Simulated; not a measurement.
# Na2S with potassium replacing Na: Gradients around a point defect

Defect: potassium replacing Na, neutral cell, 24 atoms; a supercell of Na2S (space group Pnma) built from a computed structure from the Materials Project (it need not be an observed phase), with the ions relaxed around the defect (PBE).

Space group Cm (No. 8); a = 14.1279, b = 8.5854, c = 10.9075 Å, β = 130.36°.

```
site  Wyckoff  site symmetry       x       y       z
 Na1       4b              1  0.5164  0.2514  0.9298
   K       2a              m  0.2939  0.5000  0.8125
 Na4       2a              m  0.3022  0.0000  0.8333
 Na5       2a              m  0.9757  0.0000  0.6725
 Na6       2a              m  0.9684  0.5000  0.6674
 Na7       2a              m  0.6651  0.0000  0.4245
 Na8       2a              m  0.1615  0.0000  0.4303
 Na9       4b              1  0.4487  0.2501  0.1719
Na11       2a              m  0.7303  0.0000  0.0689
Na12       2a              m  0.2381  0.0000  0.0787
Na13       4b              1  0.5867  0.2549  0.5712
Na15       4b              1  0.7785  0.7445  0.3298
 S17       4b              1  0.1880  0.7578  0.8875
 S19       4b              1  0.3059  0.2467  0.6106
 S21       2a              m  0.9413  0.0000  0.3826
 S22       2a              m  0.4523  0.0000  0.3925
 S23       2a              m  0.5551  0.0000  0.1100
 S24       2a              m  0.5679  0.5000  0.1250
```

One atom of each set is listed; the run and its k-mesh use a cell of 24 atoms with edges of 9.35, 10.91, 8.27 Å.

Level of theory: DFT, PBE, plane waves and PAW, scalar-relativistic, 420 eV cutoff, Γ-centred 3×3×3 k-points, Fermi–Dirac smearing 0.01 eV.

Conventions: |V_zz| ≥ |V_yy| ≥ |V_xx|, η = (V_xx − V_yy)/V_zz, C_Q = eQV_zz/h.

Moments used: Q(39K) = 60.30 mb; Q(33S) = -69.40 mb; Q(23Na) = 104.0 mb.

The last gradient column comes from a run on the pure host: its own cell of 12 atoms at the same lattice, PBE, 4×7×4 k-points, ions relaxed with PBE. Small differences can come from the two k-meshes.

Q: What gradients do the nuclei at and around the defect feel?

A: The run is not spin-polarised.

```json
{"site": "K", "atoms alike": "1", "distance (Å)": "0.00", "to the next image (Å)": "8.27", "V_zz (10²¹ V/m²)": "1.96", "η": "0.04", "C_Q (MHz)": "2.86", "V_zz (η) in the pure host": "Na 0.41 (0.02)"}
{"site": "S17", "atoms alike": "2", "distance (Å)": "3.06", "to the next image (Å)": "5.49", "V_zz (10²¹ V/m²)": "-2.14", "η": "0.53", "C_Q (MHz)": "3.59", "V_zz (η) in the pure host": "0.59 (0.87)"}
{"site": "S24", "atoms alike": "1", "distance (Å)": "3.08", "to the next image (Å)": "7.34", "V_zz (10²¹ V/m²)": "1.04", "η": "0.66", "C_Q (MHz)": "-1.75", "V_zz (η) in the pure host": "0.59 (0.87)"}
{"site": "S19", "atoms alike": "2", "distance (Å)": "3.18", "to the next image (Å)": "6.10", "V_zz (10²¹ V/m²)": "-1.42", "η": "0.56", "C_Q (MHz)": "2.39", "V_zz (η) in the pure host": "0.59 (0.87)"}
{"site": "Na13", "atoms alike": "2", "distance (Å)": "3.21", "to the next image (Å)": "6.52", "V_zz (10²¹ V/m²)": "-0.55", "η": "0.69", "C_Q (MHz)": "-1.39", "V_zz (η) in the pure host": "-0.59 (0.37)"}
{"site": "Na1", "atoms alike": "2", "distance (Å)": "3.30", "to the next image (Å)": "5.31", "V_zz (10²¹ V/m²)": "-0.64", "η": "0.75", "C_Q (MHz)": "-1.60", "V_zz (η) in the pure host": "-0.59 (0.37)"}
{"site": "Na7", "atoms alike": "1", "distance (Å)": "3.35", "to the next image (Å)": "6.72", "V_zz (10²¹ V/m²)": "-0.60", "η": "0.48", "C_Q (MHz)": "-1.50", "V_zz (η) in the pure host": "-0.59 (0.37)"}
{"site": "Na11", "atoms alike": "1", "distance (Å)": "3.45", "to the next image (Å)": "6.48", "V_zz (10²¹ V/m²)": "-0.53", "η": "0.50", "C_Q (MHz)": "-1.34", "V_zz (η) in the pure host": "-0.59 (0.37)"}
{"site": "Na9", "atoms alike": "2", "distance (Å)": "3.69", "to the next image (Å)": "5.75", "V_zz (10²¹ V/m²)": "0.42", "η": "0.17", "C_Q (MHz)": "1.06", "V_zz (η) in the pure host": "0.41 (0.02)"}
{"site": "S23", "atoms alike": "1", "distance (Å)": "5.20", "to the next image (Å)": "5.20", "V_zz (10²¹ V/m²)": "-0.53", "η": "0.58", "C_Q (MHz)": "0.893", "V_zz (η) in the pure host": "0.59 (0.87)"}
{"site": "Na15", "atoms alike": "2", "distance (Å)": "5.58", "to the next image (Å)": "5.75", "V_zz (10²¹ V/m²)": "0.34", "η": "0.73", "C_Q (MHz)": "0.857", "V_zz (η) in the pure host": "0.41 (0.02)"}
```

The nearest sites are listed, then the nearest (where missing) and the farthest of each element: 11 of 18 sites, with |V_zz| up to 0.75 on the others.

Against the pure host, among the host's own atoms, the gradient tensor moves most on S17 at 3.06 Å, by 1.85 along its most changed direction (V_zz from 0.59 to -2.14, now along another axis); on Na15, the farthest listed (5.58 Å), it moves by 0.18. On S17, S24, S19 and S23 the largest value lies along another axis than in the host, so the two V_zz can't be compared directly.

The impurity has 5 S at 3.06–3.18 Å.

The defect repeats with the cell of 24 atoms, so it feels its images. S23 and Na15 lie about as near to a second image as to the first, so V_zz and η there (zeros too) aren't those beside a lone defect. The relaxation keeps the site symmetry m of the start, so the impurity can move only within its mirror plane; a start off the site could end lower.

Of two timed runs behind this (inputs of 12 to 24 atoms), the shorter took 99 s of wall time and the longer 4.3 min, on one thread of Arm Neoverse N1 or Arm Neoverse V1. Launch command: `dft run input.yaml --threads 1 --pin off --max-ram 3072MiB --backend cpu --events-out ev --progress --plain --runs-dir out`. The machines were shared with other jobs. The program was a development build.
